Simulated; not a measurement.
**AgAu: the effect of functional**

The system is AgAu.

```
Au Ag
1.0
     1.46724    0.84711    4.76197
    -1.46724    0.84711    4.76197
     0.00000   -1.69422    4.76197
Au Ag
1 1
Direct
  0.50000 0.50000 0.50000
  0.00000 0.00000 0.00000
```

The cell comes from a database or a generator and needn't be the stable form of this composition.

The cell isn't the ideal one: volume scaled by 1.02.

Alike in all runs:

- Program: an electronic-structure code
- Task: single point
- Potentials or basis: built-in PAW
- k mesh: 11 × 11 × 11
- Occupations: fermi-dirac, width 0.05 eV
- Spin: no spin polarisation

```tsv
functional	cutoff	pressure (GPa)
LDA	420 eV (not typed: the program's choice for these potentials)	-11.3
PBEsol	420 eV (not typed: the program's choice for these potentials)	-6.9
r2SCAN	500 eV (not typed: the program's choice for these potentials)	?
```

What does the run with functional r2SCAN give?

Pressure -2.6 GPa.

Caveats: the PAW data sets come from PBE, with cores solved anew for the run's functional, which leaves a small shift of forces and pressure.

Runs at the PBE level aren't shown here.

Wall-clock times with 2 atoms in the input: PBEsol single point, 4 s; LDA single point, 6.6 s; r2SCAN single point, 11 s. They ran on one thread of Intel Xeon at 2.3 GHz. Each time covers all that its run computed. The hosts were shared, and the program was a development build.
